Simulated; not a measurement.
# Br (I4/mmm): a series of runs, part 2 of 2

Earlier steps stand in the parts before.

## Step 4: Relaxation of cell and atoms, PBEsol

File input.yaml:

```yaml
crystal:
  lattice:
    - [-1.423491705, 1.423491705, 3.57751737]
    - [1.423491705, -1.423491705, 3.57751737]
    - [1.423491705, 1.423491705, -3.57751737]
  atoms:
    - { symbol: Br, position: [0.0, 0.0, 0.0] }
hamiltonian:
  xc: pbesol
  pseudopotentials: { kind: paw }
kpoints:
  mp_grid: { grid: [13, 13, 13] }
scf:
  occupations: { method: fermi_dirac, width: 0.05 }
output:
  forces: true
  stress: true
  eigenvalues: true
relax:
  f_tol: 0.01
  max_steps: 40
  cell: { stress_tol: 0.05 }
```

Potentials or basis: built-in PAW.

Command:

```console
$ dft run input.yaml --threads 2 --pin off --max-ram 5632MiB --backend cpu --events-out ev --progress --plain --runs-dir out
```

What it wrote:

```text
Warning: RAYON_NUM_THREADS=2 ignored (pool sized by the plan → 2); use --threads N
basis.fft_grid_basis auto: the FFT boxes are laid along the combinations [[1, 0, 1], [0, 1, 1], [0, 0, 1]] of the cell's own vectors, 2.847, 2.847 and 4.105 Å long. The dense box has 20×20×30 points. Along the cell's own vectors, as sized, it would have 30×30×30, 2.25 times as many. Of the 16 symmetry operations that the crystal satisfies within crystal.symmetry.tolerance (time reversal apart; of a slab, those that keep its plane) the dense box along the cell's own vectors carries 16, and the one as laid loses 12 of those. basis.fft_grid_basis: typed keeps the cell's own vectors: state it where this run's energies or levels are differenced outside the engine with another run's, or held beside a run that keeps those vectors.
Engine: dft, aarch64-unknown-linux-gnu
Pseudopotentials: kind: paw
Pseudopotential: Br, paw, valence charge 7, recommended cutoff 420 eV (normal), Br.paw
Functional definition: PBEsol
  exchange = pbesol_x
  correlation = pbesol_c
Crystal: 1 atoms, lattice volume = 28.997 Å³
Basis set: ecut = 420 eV, 575 PW (Γ), FFT grids on a1+a3, a2+a3, a3, exchange–correlation on 40×40×60 points (8 copies of the dense FFT grid, shifted against one another)
Bands: 8, of which v1, the nominal top of the filled ones, is band 4 counted from 1 (3 counted from 0)
Symmetry: 16 space group operations
Space group: I4/mmm (ITA 139), of the structure as read, at distance tolerance 3.1e-5 Å
k-points: 196 of 2197
Non-local potential: Br, projectors of the file, l = 0: 2, l = 1: 2, l = 2: 2
PAW form: soft (Blöchl's): semilocal exchange-correlation on the pseudo side does not see the compensation charge
PAW frozen core: Br, regenerated for the run's functional, and the local potential with it (the file was generated under x = pbe(κ = 0.804, μ = 0.2195149727645171), c = pbe(β = 0.06672455060314922))
PAW one-centre angular grid: Br, 110 points (default); XC on 64 Gauss nodes
Initial density: superposition of atomic densities (neutral atoms: chi_scale 0, normalization atom), corrected by the library's trained network
Initial wavefunctions: pseudopotential atomic-orbital guess
Functional: x = pbesol(κ = 0.804, μ = 0.12345679012345678), c = pbesol(β = 0.046)
[... 79 lines left out ...]
  E_local      = -207.450390  (includes V_loc(G=0)·N_el)
  E_nonlocal   = 70.591365
  E_hartree    = 50.331908
  E_xc         = -259.820671
  E_vxc        = -101.796470  (∫ρ·V_xc dr)
  E_paw        = -2203.310762  (= ΣΔE_a)
  E_vpaw       = -12.135287  (= ΣTr[D̂ρ^β])
  E_aug_tail   = 0.000000  (compensation charges beyond the density's cutoff)
  E_ewald      = -318.165766
  E_core_change = 0.092270  (= ΣΔE_core)
  E_smearing   = -0.004412  (= −TS)
  E_closure    = 0.000000  (closes the sum)
  Σ components = -2736.336163   (vs F -2736.336163, Δ=0.00e0)
--- Forces (eV/Å), atoms counted from 1 ---
  atom   1  Br     0.00000000    -0.00000000     0.00000000
  max |Σ_I F_I| component: 9.86e-31 eV/Å
--- Stress (GPa, compression-positive) ---
       -0.011220       0.000000       0.000000
        0.000000      -0.011220       0.000000
       -0.000000      -0.000000       0.000952
  P = ⅓ Tr σ = -0.0072 GPa (-0.072 kbar)
--- Band table (eV; the first three rows and the last of 196) ---
  k-point 0: bands = ["-12.8532", "1.0276", "4.6311", "4.6311", "8.6076", "13.3519", "13.8408", "19.8035"]
  k-point 1: bands = ["-12.7055", "1.1423", "4.0076", "4.0411", "8.9065", "14.3008", "14.6845", "17.5032"]
  k-point 2: bands = ["-12.2764", "1.4639", "2.7091", "2.7831", "9.6329", "15.6716", "16.1942", "16.5145"]
  k-point 195: bands = ["-12.5757", "-0.9024", "3.8313", "4.5482", "13.0343", "13.7747", "14.6332", "19.9824"]
--- Relaxed structure (6 steps of the walk, 6 accepted, 1 SCFs on fresh bases) ---
  F+E_penalty+E_count = -2736.33616293 eV   max|allowed force component| = 0.000e0 eV/Å   (the final SCF, on the basis selected at the relaxed cell)
  cell:  # Å, volume = 29.0575 Å³
    - [-1.4078435685670045, 1.4078435685670045, 3.6651344812761772]
    - [1.4078435685670045, -1.4078435685670045, 3.6651344812761772]
    - [1.4078435685670045, 1.4078435685670045, -3.6651344812761772]
  atoms:
    - { symbol: Br, position: [0.0, 0.0, 0.0] }
```

It took 13 s on 2 threads of Arm Neoverse V1, shared host; peak memory 0.33 GiB.

Results:

```
Free energy                            : -2736.3362 eV
Relaxed volume                         : 29.06 Å³/atom
Relaxed cell                           : a = 4.171 Å, b = 4.171 Å, c = 4.171 Å, α = 140.55°, β = 140.55°, γ = 57.02°
Space group after relaxing (to 0.05 Å) : I4/mmm (No. 139)
Energy gained by relaxing              : 4.2 meV/atom
Ionic steps                            : 7
Pressure after relaxing                : 0.0 GPa
Band gap on the k mesh                 : none (metal or under the smearing width)
```

Step by step:
```
step  energy change (eV)  largest force (eV/Å)  volume (Å³)
   1              0.0000                0.0000        29.00
   2             -0.0038                0.0000        28.36
   3             -0.0041                0.0000        28.58
   4             -0.0042                0.0000        28.73
   5             -0.0043                0.0000        29.01
   6             -0.0043                0.0000        29.06
   7             -0.0042                0.0000        29.06
```

Final structure:
```
Br
1.0
    -1.40784    1.40784    3.66513
     1.40784   -1.40784    3.66513
     1.40784    1.40784   -3.66513
Br
1
Direct
  0.00000 0.00000 0.00000
```

Levels at points of the mesh, in eV from the Fermi level:
| k point | band 1 | band 2 | band 3 | band 4 | band 5 | band 6 | band 7 |
| --- | --- | --- | --- | --- | --- | --- | --- |
| (0.00, 0.00, 0.00) | -16.52 | -2.64 | 0.96 | 0.96 | 4.94 | 9.68 | 10.17 |

Caveat: the plane-wave basis is chosen anew once the cell has moved, so the energies of steps on either side of that aren't comparable; an odd number of electrons without spin polarisation forces a metal; a magnetic or distorted state may lie lower; the PAW data sets come from PBE, with cores solved anew for the run's functional, which leaves a small shift of forces and pressure.

## Step 5: Relaxation of cell and atoms, RPBE

Edit input.yaml of step 4 so:

```diff
@@ -8,3 +8,3 @@
 hamiltonian:
-  xc: pbesol
+  xc: rpbe
   pseudopotentials: { kind: paw }
```

Command:

```console
$ dft run input.yaml --threads 2 --pin off --max-ram 5632MiB --backend cpu --events-out ev --progress --plain --runs-dir out
```

Wall time 40 s (2 threads of Arm Neoverse V1, shared host); peak memory 0.36 GiB.

The run converged. Its results:

* Free energy: -2789.2792 eV
* Relaxed volume: 44.26 Å³/atom
* Relaxed cell: a = 5.616 Å, b = 5.616 Å, c = 5.616 Å, α = 149.96°, β = 149.96°, γ = 43.00°
* Space group after relaxing (to 0.05 Å): I4/mmm (No. 139)
* Energy gained by relaxing: 88.1 meV/atom
* Ionic steps: 18
* Pressure after relaxing: 0.0 GPa
* Band gap on the k mesh: none (metal or under the smearing width)

The path:
```csv
step,energy change (eV),largest force (eV/Å),volume (Å³)
1,0.0000,0.0000,29.00
2,-0.0374,0.0000,31.75
3,-0.0545,0.0000,33.46
4,-0.0661,0.0000,34.83
5,-0.0717,0.0000,36.32
6,-0.0721,0.0000,36.75
7,-0.0777,0.0000,36.75
8,-0.0817,0.0000,37.97
9,-0.0849,0.0000,39.46
10,-0.0865,0.0000,40.82
11,-0.0868,0.0000,41.95
12,-0.0868,0.0000,41.86
13,-0.0875,0.0000,41.86
14,-0.0878,0.0000,42.56
15,-0.0880,0.0000,43.79
16,-0.0880,0.0000,44.18
17,-0.0880,0.0000,44.26
18,-0.0881,0.0000,44.26
```

Final structure:
```
Br
1.0
    -1.45525    1.45525    5.22521
     1.45525   -1.45525    5.22521
     1.45525    1.45525   -5.22521
Br
1
Direct
  0.00000 0.00000 0.00000
```

Levels at points of the mesh, in eV from the Fermi level:
| k point | band 1 | band 2 | band 3 | band 4 | band 5 | band 6 |
| --- | --- | --- | --- | --- | --- | --- |
| (0.00, 0.00, 0.00) | -15.69 | -2.97 | 0.78 | 0.78 | 4.72 | 9.76 |

Caveat: the volume moved by over 15 %; the plane-wave basis is chosen anew once the cell has moved, so the energies of steps on either side of that aren't comparable; an odd number of electrons without spin polarisation forces a metal; a magnetic or distorted state may lie lower; the PAW data sets come from PBE, with cores solved anew for the run's functional, which leaves a small shift of forces and pressure.

## Step 6: Relaxation of cell and atoms, revPBE

Edit input.yaml of step 5 so:

```diff
@@ -8,3 +8,3 @@
 hamiltonian:
-  xc: rpbe
+  xc: revpbe
   pseudopotentials: { kind: paw }
@@ -18,2 +18,6 @@
   eigenvalues: true
+  write_density: true
+  write_potential: true
+  elf: true
+  volumetric_format: npy
 relax:
```

Potentials or basis: built-in PAW.

Command:

```console
$ dft run input.yaml --threads 2 --pin off --max-ram 5632MiB --backend cpu --events-out ev --progress --plain --runs-dir out
```

Wall time 54 s (2 threads of Arm Neoverse V1, shared host); peak memory 0.45 GiB.

The run converged. Its results:

```
Free energy                            : -2787.4881 eV
Relaxed volume                         : 46.80 Å³/atom
Relaxed cell                           : a = 5.930 Å, b = 5.930 Å, c = 5.930 Å, α = 151.69°, β = 151.69°, γ = 40.46°
Space group after relaxing (to 0.05 Å) : I4/mmm (No. 139)
Energy gained by relaxing              : 81.1 meV/atom
Ionic steps                            : 19
Pressure after relaxing                : 0.0 GPa
Band gap on the k mesh                 : none (metal or under the smearing width)
```

Step by step:
| step | energy change (eV) | largest force (eV/Å) | volume (Å³) |
| --- | --- | --- | --- |
| 1 | 0.0000 | 0.0000 | 29.00 |
| 2 | -0.0306 | 0.0000 | 31.59 |
| 3 | -0.0455 | 0.0000 | 33.22 |
| 4 | -0.0557 | 0.0000 | 34.61 |
| 5 | -0.0609 | 0.0000 | 36.04 |
| 6 | -0.0613 | 0.0000 | 36.57 |
| 7 | -0.0613 | 0.0000 | 36.50 |
| 8 | -0.0670 | 0.0000 | 36.50 |
| 9 | -0.0713 | 0.0000 | 37.79 |
| 10 | -0.0748 | 0.0000 | 39.29 |
| 11 | -0.0770 | 0.0000 | 40.74 |
| 12 | -0.0778 | 0.0000 | 42.21 |
| 13 | -0.0790 | 0.0000 | 42.21 |
| 14 | -0.0799 | 0.0000 | 43.40 |
| 15 | -0.0805 | 0.0000 | 44.87 |
| 16 | -0.0808 | 0.0000 | 46.34 |
| 17 | -0.0808 | 0.0000 | 46.95 |
| 18 | -0.0808 | 0.0000 | 46.80 |
| 19 | -0.0811 | 0.0000 | 46.80 |

Final structure:
```cif
data_structure
_symmetry_space_group_name_H-M 'P 1'
_symmetry_Int_Tables_number 1
_cell_length_a 5.9303
_cell_length_b 5.9303
_cell_length_c 5.9303
_cell_angle_alpha 151.692
_cell_angle_beta 151.692
_cell_angle_gamma 40.463
_cell_volume 46.80
loop_
_atom_site_label
_atom_site_type_symbol
_atom_site_fract_x
_atom_site_fract_y
_atom_site_fract_z
_atom_site_occupancy
Br1 Br 0.00000 0.00000 0.00000 1
```

Levels at points of the mesh, in eV from the Fermi level:
```csv
k point,band 1,band 2,band 3,band 4,band 5,band 6,band 7,band 8
"(0.00, 0.00, 0.00)",-15.76,-3.08,0.79,0.79,4.79,9.73,9.77,12.31
```

Caveat: the volume moved by over 15 %; the plane-wave basis is chosen anew once the cell has moved, so the energies of steps on either side of that aren't comparable; an odd number of electrons without spin polarisation forces a metal; a magnetic or distorted state may lie lower; the PAW data sets come from PBE, with cores solved anew for the run's functional, which leaves a small shift of forces and pressure.

## Step 7: Summary

```tsv
level	gap on the mesh (eV)	pressure (GPa)	relaxed volume (Å³/atom)
LDA	none	0.0	26.38
PBE	none	0.0	37.03
PBEsol	none	0.0	29.06
RPBE	none	0.0	44.26
revPBE	none	0.0	46.80
```

Alike in all rows: task relaxation of cell and atoms; potentials or basis built-in PAW; no spin polarisation; cell relaxed; k mesh 13 × 13 × 13; cutoff (eV) 420; smearing fermi-dirac 0.05 eV.

Caveats: the plane-wave basis is chosen anew once the cell has moved, so the energies of steps on either side of that aren't comparable; an odd number of electrons without spin polarisation forces a metal; a magnetic or distorted state may lie lower; the PAW data sets come from PBE, with cores solved anew for the run's functional, which leaves a small shift of forces and pressure (some runs); the volume moved by over 15 % (some runs).

Absolute energies hang on the potentials; compare differences alone.
